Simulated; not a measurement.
# YS: the effect of target pressure

Crystal: YS.

```
CELL_PARAMETERS angstrom
0.00000 2.74365 2.74365
2.74365 0.00000 2.74365
2.74365 2.74365 0.00000
ATOMIC_POSITIONS crystal
Y 0.50000 0.50000 0.50000
S 0.00000 0.00000 0.00000
```

Alike in all runs:

- Program: an electronic-structure code
- Task: relaxation of cell and atoms
- Functional: PBEsol
- Potentials or basis: built-in PAW
- Cutoff: 420 eV (not typed: the program's choice for these potentials)
- k mesh: 8 × 8 × 8
- Occupations: fermi-dirac, width 0.05 eV
- Spin: no spin polarisation

Each run relaxes the cell or the atoms first.

```tsv
target pressure	relaxed volume (Å³/atom)
0 GPa	20.37
2 GPa	19.99
5 GPa	19.49
10 GPa	18.77
20 GPa	?
30 GPa	16.80
```

Question: What does the run with target pressure 20 GPa give?

Answer: Relaxed volume 17.66 Å³/atom.

Worked out: In Murnaghan's law V^(-B') rises as a straight line in P. The other rows fit best with B' = 4.0, V0 = 20.37 Å³/atom and B0 = 103 GPa, which gives 17.65 Å³/atom at 20 GPa, against the run's 17.66.

Caveats: the plane-wave basis is chosen anew once the cell has moved, so the energies of steps on either side of that aren't comparable; the PAW data sets come from PBE, with cores solved anew for the run's functional, which leaves a small shift of forces and pressure; the volume moved by over 15 % (some runs).

Time and hardware: 6 timed runs behind this (PBEsol cell relaxation; inputs of 2 atoms) took 2.7 to 3.9 s of wall time each (median 3.4 s), on 2 threads of Arm Neoverse V2. Launch command: `dft run input.yaml --threads 2 --pin off --max-ram 5632MiB --backend cpu --events-out ev --progress --plain --runs-dir out`. The hosts were shared, so the times are rough. The program was a development build.
